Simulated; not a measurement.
ZrIn under pressure: fit and missing row

ZrIn, P4/mmm, a = 3.159 Å, c = 4.448 Å. The structure is a Materials Project entry; whether it is the stable form wasn't checked. The program: PBE, PAW, 420 eV, Γ-centred 14×14×10 mesh on 2 atoms, Gaussian smearing 0.10 eV; no spin polarisation. Cell and atoms are relaxed at each pressure, and no other structure is tried, so the rows at high pressure may lie past a change of phase.

```
V (Å³/atom) P (GPa)
          ?    60.02
     18.081    30.01
     19.640    14.99
     20.642     8.00
     21.544     3.00
     22.202     0.00
     22.989    -3.01
```

Take V0 = 22.202 Å³/atom, fit the third-order Birch–Murnaghan form to the other rows, and predict the missing volume.

With the Eulerian strain f = ½[(V0/V)^(2/3) − 1] and y = P/[3f(1 + 2f)^(5/2)], the form is the line y = B0 + 1.5 B0 (B0′ − 4) f. Rows (f, y): 0.07335, 96.9; 0.04259, 95.6; 0.02488, 94.9; 0.01013, 93.9; -0.01148, 92.6. Means f = 0.02789, y = 94.780; Σ(Δf)² = 0.004157, ΣΔfΔy = 0.2095; the slope is their ratio. y = 93.37 + 50.40 f GPa, so B0 = 93.4 GPa and B0′ = 4 + 2 × (50.40)/(3 × 93.37) = 4.36. P = 60.02 GPa is met at f = 0.11839 (y = 99.34), so V = V0 (1 + 2f)^(−3/2) = 16.142 Å³/atom. The run gave 16.109 Å³/atom, so the fit is 0.033 Å³/atom too high, 0.48 % of the span of the series, against an rms of 0.003 Å³/atom on the fitted rows. The row lies outside the fitted range. The points of y bend away from a line: a fourth-order term fitted to them gives P = 59.84 GPa at this row's volume (the line 60.67, the run 60.02).

Cost: 7 of the runs behind this (inputs of 2 atoms) took 42 to 79 s of wall time each (median 62 s), on one thread of Arm Neoverse V2 (where recorded). For example: PBE cell relaxation, 42 s. Some hosts were shared, and the program was a development build.
